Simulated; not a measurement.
This script makes an all-electron equation of state of CSO, space group R3m with the program through its Python package.

The script, `cso.py`:
```python
'''E(V) of CSO on LAPW.'''

import dft as az
from ase.eos import EquationOfState
from ase.units import GPa
import numpy as np

vectors0 = np.array([
    [3.294, 1.9018, 2.0235],
    [-3.294, 1.9018, 2.0235],
    [0.0, -3.8036, 2.0235],
])
sites = [
    ('C', [0.7977, 0.7977, 0.7977]),
    ('S', [0.541, 0.541, 0.541]),
    ('O', [0.9915, 0.9915, 0.9915]),
]


def make_crystal(cell):
    crystal = az.Crystal(lattice=az.Lattice.of(cell))
    for symbol, position in sites:
        crystal = crystal.atom(symbol, position)
    return crystal


def main() -> None:
    volumes, energies = [], []
    for scale in np.linspace(0.94, 1.06, 5):
        cell = vectors0 * scale ** (1 / 3)
        calc = (
            make_crystal(cell).calculation()
            .occupations('fixed')
            .functional(az.Functional.PBESOL)
            .scf(max_iterations=200, lower_state_search='off')
            .mixing('broyden', preconditioner='none')
            .kpoints(4, 4, 4)
            .pseudopotentials('all_electron', lapw=True, basis_error=0.001)
        )
        data = calc.run(threads=1, backend='cpu').report
        volumes.append(abs(np.linalg.det(cell)) / len(sites))
        energies.append(data['free_energy_ev'] / len(sites))
        print(f'{scale:.3f} {volumes[-1]:9.4f} A^3/atom {energies[-1]:16.5f} eV/atom  +- {1000 * data["lapw_basis_errors"]["total_ev_per_atom"]:.2f} meV')
    v0, e0, bulk = EquationOfState(volumes, energies, eos='birchmurnaghan').fit()
    print(f'V0 = {v0:.4f} A^3/atom, B0 = {bulk / GPa:.1f} GPa')


if __name__ == '__main__':
    main()
```

Its results, one of them left out:

| V (Å³/atom) | F less the lowest row shown (meV/atom) |
| --- | --- |
| 23.831 | ? |
| 24.592 | 1.41 |
| 25.353 | 0.00 |
| 26.113 | 7.43 |
| 26.874 | 22.48 |

What is the missing energy at 23.831 Å³ an atom?

A third-order Birch-Murnaghan fit, E = E0 + (9 V0 B0 / 16) [(t - 1)³ B' + (t - 1)² (6 - 4t)] with t = (V0/V)^(2/3), through the 4 rows shown gives V0 = 25.082 Å³, B0 = 64.6 GPa, B' = 3.86 and E0 = -0.58 meV. At V = 23.831 Å³, t = 1.03468, and the fit extrapolates to 13.06 meV. The run gave 13.06 meV, a miss of 0.00 meV.

Notes:
- The settings weren't tested for convergence.
- Shape and fractional positions are held along the curve, so the bulk modulus is an upper value where they are free to relax, by a factor of two or more in layered or hydrogen-bonded cells.
- This cell is a computed structure, which may not be the phase found in nature.
- Timing: 2.2 min on 1 thread of Intel(R) Xeon(R) 6975P-C (Granite Rapids), on a shared host, peak memory 1 GiB.
